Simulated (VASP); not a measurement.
The system is PtSeS.

```xyz
3
Lattice="3.6825 0.0000 0.0000 -1.8412 3.1891 0.0000 0.0000 0.0000 5.4264" Properties=species:S:1:pos:R:3 pbc="T T T"
Pt    0.0000    2.1261    0.0438
Se    0.0000    0.0000    4.1331
S     1.8412    1.0630    1.2495
```

The cell comes from a database or a generator and needn't be the stable form of this composition.

```yaml
Program: VASP 6.6.1
Task: relaxation of cell and atoms
Functional: PBE
Dispersion: D3(BJ)
Potentials_or_basis: VASP PAW PBE potentials, release 64 (Pt, Se, S)
Cutoff: 600 eV
k_mesh: 12 × 12 × 4
Occupations: fermi-dirac, width 0.02 eV
Spin: no spin polarisation
```

At the start: pressure -3.9 GPa; volume 21.24 Å³/atom.

Q: How do energy, volume and symmetry change on relaxing?

A: Over 28 steps the energy falls by 33.7 meV/atom and the volume is 18.42 Å³/atom (-13.3 %); space group P3m1 (No. 156, to 0.05 Å).

Step by step:
```
step  energy change (eV)  largest force (eV/Å)  pressure (GPa)  volume (Å³)
   1              0.0000                0.1711           -3.87        63.73
   2              0.0320                1.0193            6.43        59.11
   3             -0.0246                0.2701           -0.19        61.82
   4             -0.0310                0.2141           -0.18        61.41
   5             -0.0466                0.2579           -0.09        60.16
   6             -0.0623                0.5978            0.48        57.70
   7             -0.0658                0.5627            0.36        57.55
   8             -0.0750                0.4683            0.08        57.13
   9             -0.0879                0.2899           -0.40        56.26
  10             -0.0877                0.3862           -0.83        54.49
  11             -0.0929                0.2947           -0.57        55.55
  12             -0.0932                0.2975           -0.64        55.41
  13             -0.0965                0.1756           -0.01        55.14
  14             -0.0980                0.0615            0.99        54.76
  15             -0.1002                0.0868            0.49        54.92
  16             -0.1007                0.1064            0.12        55.04
  17             -0.1010                0.0418           -0.01        55.09
  18             -0.1010                0.0291           -0.08        55.12
  19             -0.1011                0.0173            0.05        55.08
  20             -0.1011                0.0152            0.07        55.08
  21             -0.1011                0.0127            0.06        55.10
  22             -0.1011                0.0044            0.02        55.18
  23             -0.1011                0.0110           -0.09        55.32
  24             -0.1011                0.0032           -0.02        55.23
  25             -0.1011                0.0062            0.02        55.23
  26             -0.1011                0.0099            0.06        55.23
  27             -0.1012                0.0074            0.04        55.24
  28             -0.1012                0.0050            0.02        55.26
```

Final structure:
```
Pt Se S
1.0
     3.67648    0.00000    0.00000
    -1.83824    3.18393    0.00000
     0.00000    0.00000    4.72059
Pt Se S
1 1 1
Direct
  0.33333 0.66667 0.00946
  0.00000 0.00000 0.73167
  0.66667 0.33333 0.25887
```

Timing: the PBE+D3(BJ) cell relaxation behind this (3 atoms in its input) took 8.4 min of wall time on one MPI rank of AMD EPYC 9R45 (Zen 5). Command: `mpirun -np 1 vasp_std > vasp.out`. The host was shared, so the time is rough.
